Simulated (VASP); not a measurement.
# GaAs: on-the-fly training of a machine-learned force field

GaAs, F-43m (no. 216), 32 atoms in the cell. PBE, machine-learned force field (on-the-fly training); PAW potentials As, Ga (PBE set).

Atoms in the training cell: 32; Temperature the field is meant for (K): 700; Ensemble of the training: NVT, Langevin, temperature ramp.

## Input

INCAR:
```
SYSTEM = GaAs
PREC = Normal ; ENCUT = 280
EDIFF = 1E-6 ; ISMEAR = 0
SIGMA = 0.2 ; ALGO = Normal
LREAL = Auto ; LASPH = .True.
NELM = 80 ; NELMIN = 4
LWAVE = .False. ; LCHARG = .False.
GGA = PE ; KPAR = 4
IBRION = 0 ; NSW = 3000
POTIM = 3 ; TEBEG = 350
TEEND = 910 ; ISYM = 0
MDALGO = 3 ; LANGEVIN_GAMMA = 10 10
ISIF = 2 ; RANDOM_SEED = 394745 0 0
ML_LMLFF = .True. ; ML_MODE = train
NWRITE = 0 ; ML_MCONF = 600
ML_MB = 1200
```

KPOINTS:
```
k-points
0
Monkhorst-Pack
  2 2 2
```

POSCAR:
```
GaAs
1.0
   -5.653700000000      5.653700000000      5.653700000000
    5.653700000000     -5.653700000000      5.653700000000
    5.653700000000      5.653700000000     -5.653700000000
As Ga
16 16
Direct
    0.741654736096     -0.005573127584      0.488717351004
    0.756610288476      0.252813122225      0.258259149427
    0.749808791139      0.501040549287     -0.007096738468
   -0.005096980145      0.752130221159      0.510121965185
    0.759566663581      0.745991742939      0.753405312717
   -0.006616492737     -0.015363536176      0.240364729105
   -0.006374511532      0.242875808060     -0.005928651595
    0.246537574173      0.499808694549      0.502601619285
   -0.004314880862      0.493455336090      0.756577072361
    0.243877093332      0.747718916721      0.243433623207
    0.249908757025     -0.007043022204     -0.006732202024
    0.492337141152      0.246282816131      0.492824534786
    0.244001682011      0.245401896974      0.737018036076
    0.510012295083      0.497915901364      0.250323396165
    0.495597991980      0.733553071511     -0.009156947608
    0.489680397992     -0.010375714495      0.750406932873
    0.003747336260      0.253866024063      0.747404111174
   -0.001915192875      0.487899501719      0.497647178431
    0.003227575502      0.755929428850      0.243782315681
    0.266309578941      0.006421261186      0.765918490206
    0.001242043301      0.001264912524      0.008944632418
    0.255061312605      0.247524209570      0.506793924798
    0.253120043683      0.504234480203      0.250889202138
    0.500477667049      0.749349838266      0.747255227741
    0.250163487434      0.755299924908     -0.004043102434
    0.486821334647     -0.013695312820      0.486736490668
    0.492933947252      0.249978434832      0.253217524329
    0.746637372738      0.488374717140      0.746206606700
    0.496907964706      0.486899980876     -0.003491970644
    0.747601056438      0.745925994388      0.498253180973
    0.754361105187     -0.003029811172      0.256816843151
    0.739167208260      0.242231247100     -0.016428460287
```

Commands:
```
cat potpaw_PBE.64/As/POTCAR potpaw_PBE.64/Ga/POTCAR > POTCAR
# POSCAR: the crystal's sites, moved at random by about 0.06 A along each axis
mpirun -np 4 vasp_std > vasp.out
cp ML_ABN ../ML_AB.train
```

## Result

- MD steps with a DFT calculation: 143
- MD steps: 3000
- Force error on the training data while learning (meV/Å): 14.3
- Energy error on the training data while learning (meV/atom): 0.219
- Last threshold of the force error (eV/Å): 0.0102

Errors on the training data as learning went on:

| MD step | Energy (meV/atom) | Forces (meV/Å) | Stress (kbar) |
|---|---|---|---|
| 1 | 0.215 | 23.3 | 41.22 |
| 4 | 0.003 | 15.0 | 0.06 |
| 7 | 0.020 | 10.7 | 0.05 |
| 10 | 0.024 | 10.5 | 0.06 |
| 22 | 0.043 | 9.7 | 0.05 |
| 246 | 0.050 | 9.3 | 0.09 |
| 469 | 0.091 | 9.9 | 0.11 |
| 894 | 0.128 | 10.9 | 0.12 |
| 1359 | 0.144 | 11.6 | 0.13 |
| 1921 | 0.152 | 11.8 | 0.14 |
| 2283 | 0.180 | 12.4 | 0.15 |
| 2479 | 0.196 | 13.2 | 0.16 |
| 2644 | 0.206 | 13.6 | 0.16 |
| 3000 | 0.219 | 14.3 | 0.17 |

DFT calculations in each fifth of the run: 51, 23, 16, 28, 25.

ML_LOGFILE:
```
ML_LOGFILE 0.2.5

* MEMORY INFORMATION ********************

Estimated memory consumption for ML force field generation (MB):

Persistent allocations for force field  :    414.4
|
|-- CMAT for basis  :     52.4
|-- SINV for basis  :     13.1
|-- FMAT for basis  :    316.5
|-- DESC for basis  :      5.9
|-- DESC product matrix  :      6.6

Persistent allocations for ab initio data     :      1.7
|
|-- Ab initio data  :      1.7
|-- Ab initio data (new)  :      0.1

Temporary allocations for sparsification  :    161.6
|
|-- SVD matrices  :    161.5

Other temporary allocations  :     41.5
|
|-- Descriptors  :      6.6
|-- Regression  :     30.3
|-- Prediction  :      4.7

Total memory consumption  :    632.4

********************

* MACHINE LEARNING SETTINGS ********************

General settings
------------------------------------------------------------
Machine learning operation mode in strings (supertag)  :         train (I) ML_MODE
Machine learning operation mode  :             0     ML_ISTART
Machine learning force field type  :        kernel     ML_TYPE
Controls the verbosity of the output at each MD step when machine learning is used  :             1     ML_OUTPUT_MODE
[... 436 lines left out ...]

Program part                                         system clock (sec)       cpu time (sec)
---------------------------------------------------|--------------------|-------------------
Setup (file I/O, parameters,...)                   |              0.704 |              0.534
Descriptor and design matrix                       |             69.389 |             68.872
Sparsification of configurations                   |              4.748 |              4.611
Regression                                         |              8.187 |              8.023
Prediction                                         |            160.920 |            157.835
---------------------------------------------------|--------------------|-------------------
TOTAL                                              |            243.948 |            239.874

********************
```

Limits: These errors are on the data that the field was fitted to, not on fresh structures.

VASP 6.6.1 took 6094 s on 4 cores (Intel Xeon 6975P-C (Granite Rapids)), a shared host.
